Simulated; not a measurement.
Crystal: TePtSe.

```
Pt Te Se
1.0
     3.90767    0.00000    0.00000
    -1.95383    3.38414    0.00000
     0.00000    0.00000    5.34241
Pt Te Se
1 1 1
Direct
  0.33333 0.66667 0.99249
  0.00000 0.00000 0.25261
  0.66667 0.33333 0.75490
```

The cell comes from a database or a generator and needn't be the stable form of this composition.

Base run:

| Property | Result |
| --- | --- |
| Program | unnamed code |
| Functional | r2SCAN |
| Potentials or basis | all-electron LAPW, scalar-relativistic |
| Cutoff | 273 eV (chosen from the basis error) |
| Basis error allowed | 0.002 eV/atom |
| k mesh | 8 × 8 × 5 |
| Occupations | fermi-dirac, width 0.05 eV |
| Spin | no spin polarisation |

Its results: pressure 0.1 GPa; largest force 0.016 eV/Å.

Question: The run is repeated on the same cell with these changes: functional from r2SCAN to PBEsol. What comes out?

Answer: Pressure -2.4 GPa; largest force 0.108 eV/Å.

Wall time of the runs with 3 atoms in the input: PBEsol band structure, 36 s; r2SCAN band structure, 42 s. They ran on 2 threads of Arm Neoverse V2. The times give a sense of scale, and aren't a controlled comparison. The hosts were shared, and the program was a development build.
